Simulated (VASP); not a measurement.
Runs of VASP 6.6.1 on CaS (Oldhamite). Symmetry: Fm-3m, No. 225, cubic system. The conventional cell has a = 5.686 Å, b = 5.686 Å, c = 5.686 Å, α = 90.00°, β = 90.00°, γ = 90.00°. Around Ca (site symmetry m-3m) lie 6 S at 2.84 Å. S (site symmetry m-3m) is surrounded by 6 Ca at 2.84 Å. 

| level | potentials or basis | gap on the mesh (eV) |
| --- | --- | --- |
| TB-mBJ | VASP PAW PBE potentials, release 64 (Ca_sv, S) | 3.42 |
| r2SCAN | VASP PAW PBE potentials, release 64 (Ca_sv, S) | 2.79 |
| PBEsol | VASP PAW PBE potentials, release 64 (Ca_sv, S) | (a) |
| LDA | VASP PAW LDA potentials, release 64 (Ca_sv, S) | 2.13 |

Alike in all rows: task band structure; no spin polarisation; cell as given; k mesh 8 × 8 × 8; cutoff (eV) 520; smearing gaussian 0.02 eV.

**Question.** Estimate the missing entries.

**Answer.** (a) 2.22.

Timing: 4 timed runs behind this (inputs of 2 atoms) took 26 s to 1.9 min of wall time each, on one MPI rank of Intel Xeon 6975P-C (Granite Rapids). The hosts were shared, so the times are rough.
